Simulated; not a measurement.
CrCuSe2: the effect of functional

The system is CrCuSe2.

```
CELL_PARAMETERS angstrom
1.85017 1.06820 6.49943
-1.85017 1.06820 6.49943
0.00000 -2.13640 6.49943
ATOMIC_POSITIONS crystal
Se 0.26100 0.26100 0.26100
Se 0.73900 0.73900 0.73900
Cu 0.85600 0.85600 0.85600
Cr 0.00000 0.00000 0.00000
```

The cell isn't the ideal one: volume scaled by 1.02.

Alike in all runs:

- Program: an electronic-structure code
- Task: single point
- Potentials or basis: built-in PAW
- k mesh: 9 × 9 × 9
- Occupations: fermi-dirac, width 0.05 eV
- Spin: collinear spin, ferromagnetic start
- Starting moments: [0.0, 0.0, 0.6, 3.0] μB

Question: One run gave: gap on the mesh 0.09 eV; pressure -7.2 GPa; largest force 0.82 eV/Å. Which functional did it use?
A. r2SCAN
B. PBEsol
C. LDA

Answer: C.

```tsv
functional	cutoff	gap on the mesh (eV)	pressure (GPa)	largest force (eV/Å)
LDA	420 eV (not typed: the program's choice for these potentials)	0.09	-7.2	0.82
PBEsol	420 eV (not typed: the program's choice for these potentials)	0.10	-4.2	0.81
r2SCAN	500 eV (not typed: the program's choice for these potentials)	0.25	-0.8	0.92
```

Caveats: odd divisions of the mesh miss points on the zone boundary, where band edges often lie, so the gap on the mesh can be too wide; only a ferromagnetic start was run, and an antiferromagnetic order may lie lower in energy; the PAW data sets come from PBE, with cores solved anew for the run's functional, which leaves a small shift of forces and pressure; the magnetic or orbital state may not be the lowest (some runs).

A k mesh can miss the band edges.

Wall times with 4 atoms in the input: LDA single point, 39 s; PBEsol single point, 62 s; r2SCAN single point, 2.2 min. They ran on 2 threads of AMD EPYC 7R43 (Zen 3). Launch command: `dft run input.yaml --threads 2 --pin off --max-ram 5632MiB --backend cpu --events-out ev --progress --plain --runs-dir out`. Each time covers all that its run computed. The hosts were shared, so the times are rough. The program was a development build.
